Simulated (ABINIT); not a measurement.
Crystal: HfPd.

```
Hf Pd
1.0
     3.30558    0.00000    0.00000
     0.00000    3.30558    0.00000
     0.00000    0.00000    3.30558
Hf Pd
1 1
Cartesian
  0.0000 0.0000 0.0000
  1.6528 1.6528 1.6528
```

The cell comes from a database or a generator and needn't be the stable form of this composition.

Base run:

| Item | Value |
| --- | --- |
| Program | ABINIT 10.8.3 (patched build) |
| Functional | PBEsol |
| Potentials or basis | PseudoDojo NC SR PBEsol v0.4.1 standard |
| Cutoff | 1116 eV |
| k mesh | 8 × 8 × 8 |
| Occupations | fermi-dirac, width 0.05 eV |
| Spin | no spin polarisation |

Its results: band gap on the k mesh none (metal or under the smearing width); pressure -2.6 GPa.

Question: The run is repeated on the same cell with these changes: functional from PBEsol to LDA-PZ; potentials or basis from PseudoDojo NC SR PBEsol v0.4.1 standard to JTH PAW LDA v2.0; cutoff from 1116 eV to 626 eV. What comes out?

Answer: Band gap on the k mesh none (metal or under the smearing width); pressure -8.0 GPa.

Caveats: spin-orbit coupling is left out, which moves the levels of the heavy elements.

Wall time of the runs with 2 atoms in the input: LDA-PZ band structure, 84 s; PBEsol band structure, 2.2 min. They ran on one thread of Arm Neoverse V2. Launch command: `abinit run.abi > log 2>&1`. This isn't a like-for-like benchmark. The hosts were shared with other jobs.
